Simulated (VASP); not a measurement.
# Si3NiP4 (I-42m) in VASP: single point with LDA+U

Aim: the single point of Si3NiP4 with LDA+U.

Everything below comes from runs of VASP 6.6.1. Logs are shortened: lines on timing, memory, paths and dates and some standing lists are left out, and cuts for length are marked.

### 1 The crystal as given

It takes space group I-42m (No. 121, tetragonal). The conventional cell has a = 5.160 Å, b = 5.160 Å, c = 10.350 Å, α = 90.00°, β = 90.00°, γ = 90.00°. Around Ni (site symmetry -42m) lie 4 P at 2.16 Å. Si (site symmetry -42m) is surrounded by 4 P at 2.24 Å. Si (site symmetry -4) has 4 P at 2.28 Å as nearest neighbours. Around P (site symmetry m) lie 1 Ni at 2.16 Å and 3 Si at 2.24 to 2.28 Å.

### 2 Single point, LDA+U

INCAR

```
SYSTEM = Si3NiP4
PREC = Accurate ; ENCUT = 520
EDIFF = 1E-7 ; ISMEAR = -1
SIGMA = 0.05 ; LREAL = .False.
LASPH = .True. ; NELM = 150
ALGO = Normal ; ISIF = 2
LWAVE = .False. ; LCHARG = .True.
LMAXMIX = 4 ; LDAU = .True.
LDAUTYPE = 2 ; LDAUL = 2 -1 -1
LDAUU = 2.9 0 0 ; LDAUJ = 0 0 0
LDAUPRINT = 1 ; GGA = CA
LELF = .True. ; LVHAR = .True.
NBANDS = 31 ; ISYM = 0
```

KPOINTS

```
regular mesh
0
Gamma
  4 4 5
  0 0 0
```

POSCAR

```
Si3NiP4
1.0
   -2.5799000000      2.5799000000      5.1750000000
    2.5799000000     -2.5799000000      5.1750000000
    2.5799000000      2.5799000000     -5.1750000000
Ni Si P
1 3 4
Direct
    0.0000000000      0.0000000000      0.0000000000
    0.5000000000      0.5000000000      0.0000000000
    0.2500000000      0.7500000000      0.5000000000
    0.7500000000      0.2500000000      0.5000000000
    0.6386000000      0.1242000000      0.0000000000
    0.8758000000      0.8758000000      0.5144000000
    0.1242000000      0.6386000000      0.0000000000
    0.3614000000      0.3614000000      0.4856000000
```

Potentials or basis: VASP PAW LDA potentials, release 64 (Ni, Si, P).

Run with:

```console
> cat potpaw_LDA.64/Ni/POTCAR potpaw_LDA.64/Si/POTCAR potpaw_LDA.64/P/POTCAR > POTCAR
> mpirun -np 1 vasp_std > vasp.out
```

OUTCAR:

```text
SYSTEM = Si3NiP4
   PREC = Accurate
   ENCUT = 520
   EDIFF = 1E-7
   ISMEAR = -1
   LREAL = .False.
   LASPH = .True.
   NELM = 150
   ISIF = 2
   GGA = CA
   ISYM = 0

 ion  position               nearest neighbor table
   1  0.000  0.000  0.000-   6 2.16   8 2.16   7 2.16   5 2.16
   2  0.500  0.500  0.000-   5 2.24   7 2.24   6 2.24   8 2.24
   3  0.250  0.750  0.500-   8 2.28   5 2.28   7 2.28   6 2.28
   4  0.750  0.250  0.500-   8 2.28   7 2.28   5 2.28   6 2.28
   5  0.639  0.124  0.000-   1 2.16   2 2.24   4 2.28   3 2.28
   6  0.876  0.876  0.514-   1 2.16   2 2.24   4 2.28   3 2.28
   7  0.124  0.639  0.000-   1 2.16   2 2.24   3 2.28   4 2.28
   8  0.361  0.361  0.486-   1 2.16   2 2.24   3 2.28   4 2.28

IMPORTANT INFORMATION: All symmetrisations will be switched off!
NOSYMM: (Re-)initialisation of all symmetry stuff for point group C_1.

----------------------------------------------------------------------------------------

                                     Primitive cell

  volume of cell :     137.7768

  direct lattice vectors                    reciprocal lattice vectors
    -2.579900000  2.579900000  5.175000000     0.000000000  0.193805961  0.096618357
     2.579900000 -2.579900000  5.175000000     0.193805961  0.000000000  0.096618357
     2.579900000  2.579900000 -5.175000000     0.193805961  0.193805961  0.000000000

  length of vectors
     6.331855417  6.331855417  6.331855417     0.216554514  0.216554514  0.274083019

  position of ions in fractional coordinates (direct lattice)
     0.000000000  0.000000000  0.000000000
     0.500000000  0.500000000  0.000000000
     0.250000000  0.750000000  0.500000000
     0.750000000  0.250000000  0.500000000
     0.638600000  0.124200000  0.000000000
     0.875800000  0.875800000  0.514400000
     0.124200000  0.638600000  0.000000000
     0.361400000  0.361400000  0.485600000

  ion indices of the primitive-cell ions
   primitive index   ion index
[... 160 lines left out ...]
 -0.0000 -0.0002  0.0000  0.8700 -0.0000
 -0.0000  0.0000  0.0000 -0.0000  0.8693

 occupancies and eigenvectors

  o =  0.8668  v =  0.9996  0.0125  0.0238  0.0125  0.0000  0.0000  0.0000  0.0000  0.0000  0.0000      0.0000  0.0000  0.0000  0.0000  0.0000  0.0000  0.0000  0.0000  0.0000  0.0000
  o =  0.8668  v =  0.0000  0.0000  0.0000  0.0000  0.0000  0.9996  0.0125  0.0238  0.0125  0.0000      0.0000  0.0000  0.0000  0.0000  0.0000  0.0000  0.0000  0.0000  0.0000  0.0000
  o =  0.8693  v = -0.0000 -0.0286 -0.0000  0.0286  0.9992  0.0000  0.0000  0.0000  0.0000  0.0000      0.0000  0.0000  0.0000  0.0000  0.0000  0.0000  0.0000  0.0000  0.0000  0.0000
  o =  0.8693  v =  0.0000  0.0000  0.0000  0.0000  0.0000 -0.0000 -0.0286 -0.0000  0.0286  0.9992      0.0000  0.0000  0.0000  0.0000  0.0000  0.0000  0.0000  0.0000  0.0000  0.0000
  o =  0.8699  v =  0.0173 -0.7069  0.0152 -0.7069 -0.0000  0.0000  0.0000  0.0000  0.0000  0.0000      0.0000  0.0000  0.0000  0.0000  0.0000  0.0000  0.0000  0.0000  0.0000  0.0000
  o =  0.8699  v =  0.0000  0.0000  0.0000  0.0000  0.0000  0.0173 -0.7069  0.0152 -0.7069 -0.0000      0.0000  0.0000  0.0000  0.0000  0.0000  0.0000  0.0000  0.0000  0.0000  0.0000
  o =  0.8702  v =  0.0000  0.0000  0.0000  0.0000  0.0000 -0.0000  0.7065 -0.0000 -0.7065  0.0404      0.0000  0.0000  0.0000  0.0000  0.0000  0.0000  0.0000  0.0000  0.0000  0.0000
  o =  0.8702  v = -0.0000  0.7065 -0.0000 -0.7065  0.0404  0.0000  0.0000  0.0000  0.0000  0.0000      0.0000  0.0000  0.0000  0.0000  0.0000  0.0000  0.0000  0.0000  0.0000  0.0000
  o =  0.8740  v =  0.0241 -0.0105 -0.9996 -0.0105 -0.0000  0.0000  0.0000  0.0000  0.0000  0.0000      0.0000  0.0000  0.0000  0.0000  0.0000  0.0000  0.0000  0.0000  0.0000  0.0000
  o =  0.8740  v =  0.0000  0.0000  0.0000  0.0000  0.0000  0.0241 -0.0105 -0.9996 -0.0105 -0.0000      0.0000  0.0000  0.0000  0.0000  0.0000  0.0000  0.0000  0.0000  0.0000  0.0000

 number of electron      42.0000005 magnetization

 Free energy of the ion-electron system (eV)
  ---------------------------------------------------
  ext. energy  EPLUGINS =         0.00000000
  ---------------------------------------------------
  free energy    TOTEN  =       -49.22759262 eV

  energy without entropy =      -49.22700535  energy(sigma->0) =      -49.22729899

 E-fermi :   7.4136     XC(G=0): -10.3792

 val. band max:        7.2009509197   @ k =   0.0000   0.0000   0.0000
 cond. band min:       7.6257598910   @ k =  -0.2500  -0.2500   0.2000
 fundamental gap:      0.4248089713
 Fermi energy:         7.4135967512

 k-point     1 :       0.0000    0.0000    0.0000
  band No.  band energies     occupation
      1      -7.1935      2.00000
      2      -3.8688      2.00000
      3      -3.7779      2.00000
      4      -3.7778      2.00000
      5      -2.0574      2.00000
      6      -1.7685      2.00000
[... 805 lines left out ...]
     30      11.8520      0.00000
     31      12.1383      0.00000

 [... further k-points ...]

------------------------ aborting loop because EDIFF is reached ----------------------------------------

  FORCE on cell =-STRESS in cart. coord.  units (eV):
  Direction    XX          YY          ZZ          XY          YZ          ZX
  --------------------------------------------------------------------------------------
  -------------------------------------------------------------------------------------
  Total       -2.4633954     -2.4633964     -2.5534119     -0.0558512     -0.0088247     -0.0088251
  in kB      -28.6463054    -28.6463176    -29.6930886     -0.6494814     -0.1026211     -0.1026253
  external PRESSURE =     -28.9952372 kB  Pullay stress =       0.0000000 kB

 VOLUME and BASIS-vectors are now :
 -----------------------------------------------------------------------------
  energy-cutoff  :      520.00
  volume of cell :      137.78
      direct lattice vectors                 reciprocal lattice vectors
    -2.579900000  2.579900000  5.175000000     0.000000000  0.193805961  0.096618357
     2.579900000 -2.579900000  5.175000000     0.193805961  0.000000000  0.096618357
     2.579900000  2.579900000 -5.175000000     0.193805961  0.193805961  0.000000000

 POSITION                                       TOTAL-FORCE (eV/Angst)
 -----------------------------------------------------------------------------------
      0.00000      0.00000      0.00000         0.000140      0.000139     -0.011509
      0.00000      0.00000      5.17500        -0.001692     -0.001693     -0.000899
      2.57990      0.00000      2.58750         0.000956      0.000746     -0.003628
      0.00000      2.57990      2.58750         0.000746      0.000957     -0.003628
     -1.32710      1.32710      3.94749        -0.309074      0.309852      0.214567
      1.32710      1.32710      6.40251         0.307930      0.307930     -0.204070
      1.32710     -1.32710      3.94749         0.309852     -0.309074      0.214568
      1.25280      1.25280      1.22751        -0.308858     -0.308857     -0.205401
 -----------------------------------------------------------------------------------
    total drift:                                0.000007      0.000005     -0.000009

  FREE ENERGIE OF THE ION-ELECTRON SYSTEM (eV)
  ---------------------------------------------------
  free  energy   TOTEN  =       -49.2275926234 eV

  energy  without entropy=      -49.2270053509  energy(sigma->0) =      -49.22729899
```

OSZICAR:

```text
N       E                     dE             d eps       ncg     rms          rms(c)
DAV:   1     0.209091272406E+03    0.20909E+03   -0.17119E+04  2604   0.122E+03
DAV:   2    -0.289454112101E+02   -0.23804E+03   -0.22471E+03  2829   0.252E+02
DAV:   3    -0.501219773095E+02   -0.21177E+02   -0.20717E+02  3335   0.832E+01
DAV:   4    -0.507542912201E+02   -0.63231E+00   -0.62979E+00  3390   0.149E+01
DAV:   5    -0.507715513442E+02   -0.17260E-01   -0.17256E-01  3614   0.244E+00    0.151E+01
DAV:   6    -0.504888026399E+02    0.28275E+00   -0.13353E+01  3670   0.480E+01    0.118E+01
DAV:   7    -0.495409029334E+02    0.94790E+00   -0.81378E+00  3290   0.632E+01    0.824E+00
DAV:   8    -0.492261284778E+02    0.31477E+00   -0.17100E+00  3730   0.150E+01    0.133E+00
DAV:   9    -0.492280406443E+02   -0.19122E-02   -0.10528E-01  3102   0.156E+00    0.541E-01
DAV:  10    -0.492277650088E+02    0.27564E-03   -0.11266E-02  3970   0.990E-01    0.192E-01
DAV:  11    -0.492275910470E+02    0.17396E-03   -0.21992E-03  4100   0.585E-01    0.856E-02
DAV:  12    -0.492276093291E+02   -0.18282E-04   -0.40411E-04  3775   0.267E-01    0.470E-02
DAV:  13    -0.492275932657E+02    0.16063E-04   -0.16039E-04  3284   0.185E-01    0.120E-02
DAV:  14    -0.492275925810E+02    0.68474E-06   -0.13113E-05  3583   0.496E-02    0.588E-03
DAV:  15    -0.492275926190E+02   -0.38070E-07   -0.14552E-06  3779   0.103E-02    0.995E-04
DAV:  16    -0.492275926234E+02   -0.43465E-08   -0.69405E-08  2024   0.281E-03
   1 F= -.49227593E+02 E0= -.49227299E+02  d E =-.587273E-03
```

It took 3.3 min on 1 thread of Intel Xeon Platinum 8488C (Sapphire Rapids), shared host; peak memory 0.35 GiB.

Results:

```yaml
Free_energy: -49.2276 eV
Pressure: -2.9 GPa
Largest_force: 0.487 eV/Å
Band_gap_on_the_k_mesh: 0.42 eV, indirect (least direct gap 0.48 eV)
```

Forces in eV/Å, atoms in the order of the input:
```
Ni   0.000  0.000 -0.012
Si  -0.002 -0.002 -0.001
Si   0.001  0.001 -0.004
Si   0.001  0.001 -0.004
P   -0.309  0.310  0.215
P    0.308  0.308 -0.204
P    0.310 -0.309  0.215
P   -0.309 -0.309 -0.205
```

Eigenvalues of the final occupation matrices:
| site | spin | trace | eigenvalues |
| --- | --- | --- | --- |
| site 1 d | 1 | 4.35 | 0.87 0.87 0.87 0.87 0.87 |
| site 1 d | 2 | 4.35 | 0.87 0.87 0.87 0.87 0.87 |

Caveat: an odd mesh through Γ misses points on the zone boundary, where band edges often lie; the U is typed as a test and isn't derived for this compound. Spin polarisation is off, so any magnetic state and its effect on volume and gap are missing.
